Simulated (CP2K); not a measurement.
**BaO under changes of volume**

One of the cells (20.797 Å³/atom); the others are scaled copies at fixed shape and fractional positions:

```
Ba O
1.0
     3.88909    0.00000    0.00000
     1.94454    3.36805    0.00000
     1.94454    1.12268    3.17543
Ba O
1 1
Direct
  0.00000 0.00000 0.00000
  0.50000 0.50000 0.50000
```

- Program: CP2K 2026.2
- Functional: PBEsol
- Potentials or basis: POTENTIAL_UZH Ba GTH-PBE-q10, O GTH-PBE-q6; TZVP-MOLOPT-PBE-GTH basis
- Density cutoff: 8163 eV
- k mesh: 8 × 8 × 8
- Occupations: fermi-dirac, width 0.05 eV
- Spin: no spin polarisation

| volume (Å³/atom) | energy over the lowest point (meV/atom) | pressure (GPa) | gap on the mesh (eV) |
| --- | --- | --- | --- |
| 19.549 | 34.72 | 7.4 | 1.46 |
| 19.965 | 18.51 | 5.2 | 1.56 |
| 20.381 | 7.69 | 3.2 | 1.65 |
| 20.797 | ? | ? | ? |
| 21.213 | 0.00 | -0.1 | 1.81 |
| 21.629 | 2.17 | -1.5 | 1.88 |
| 22.045 | 7.78 | -2.8 | 1.94 |

Q: What does the run at 20.797 Å³/atom give?

A: Energy over the lowest point 1.69 meV/atom; pressure 1.4 GPa; gap on the mesh 1.73 eV.

Worked out: A Birch-Murnaghan fit of order 3 (a polynomial in V^(-2/3)) to the other rows has its minimum at 21.18 Å³/atom with B0 = V·E''(V) = 76 GPa and B' = 4.7. It gives 1.69 meV/atom at 20.797 Å³/atom, against the run's 1.69, and -dE/dV = 1.4 GPa, against 1.4. A parabola through the other rows of the gap, of slope 3.97 eV per unit of ln V (its deformation potential) there, gives 1.73 eV, against the run's 1.73.

Energies are extrapolated to zero smearing.

Caveats: the potentials were made for another functional, which shifts forces and pressure; spin-orbit coupling is left out, which moves the levels of the heavy elements; the basis of atomic orbitals isn't converged, which shifts pressures, moduli and gaps.

A mesh can miss the band edges.

Run times: 7 timed runs behind this (PBEsol single point; inputs of 2 atoms) took 52 to 79 s of wall time each (median 59 s), on 2 threads of Arm Neoverse V2. Launch command: `OMP_NUM_THREADS=2 cp2k.psmp -i bao_eos.inp -o bao_eos.out`. The hosts were shared with other jobs, which can slow a run.
